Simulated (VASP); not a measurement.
Crystal: TiB.

```
CELL_PARAMETERS angstrom
0.00000 2.10100 2.10100
2.10100 0.00000 2.10100
2.10100 2.10100 0.00000
ATOMIC_POSITIONS crystal
Ti 0.75000 0.75000 0.75000
B 0.00000 0.00000 0.00000
```

* Program: VASP 6.6.1
* Task: relaxation of cell and atoms
* Functional: PBE
* Potentials or basis: VASP PAW PBE potentials, release 64 (Ti_sv, B)
* Cutoff: 600 eV
* k mesh: 8 × 8 × 8
* Occupations: gaussian, width 0.1 eV
* Spin: no spin polarisation

At the start: pressure 119.5 GPa; volume 9.27 Å³/atom.

Q: Where does the relaxation end?

A: Over 4 steps the energy falls by 1539.7 meV/atom and the volume is 15.18 Å³/atom (+63.7 %); space group F-43m (No. 216, to 0.05 Å).

The path:
```
step  energy change (eV)  largest force (eV/Å)  pressure (GPa)  volume (Å³)
   1              0.0000                0.0000          119.48        18.55
   2             -2.0016                0.0000          -18.93        44.00
   3             -3.0790                0.0000           -0.67        30.64
   4             -3.0794                0.0000            0.25        30.36
```

Final structure:
```
Ti B
1.0
     0.00000    2.47591    2.47591
     2.47591    0.00000    2.47591
     2.47591    2.47591    0.00000
Ti B
1 1
Direct
  0.75000 0.75000 0.75000
  0.00000 0.00000 0.00000
```

Caveat: the volume moved by over 15 % at a fixed basis, so the end points are rough; the volume moved by +64 % from the deposited cell, more than functionals usually miss.

The PBE cell relaxation behind this (2 atoms in its input) took 21 s of wall time on one MPI rank of AMD EPYC 9R45 (Zen 5). Launch command: `mpirun -np 1 vasp_std > vasp.out`. The host was shared with other jobs, which can slow a run.
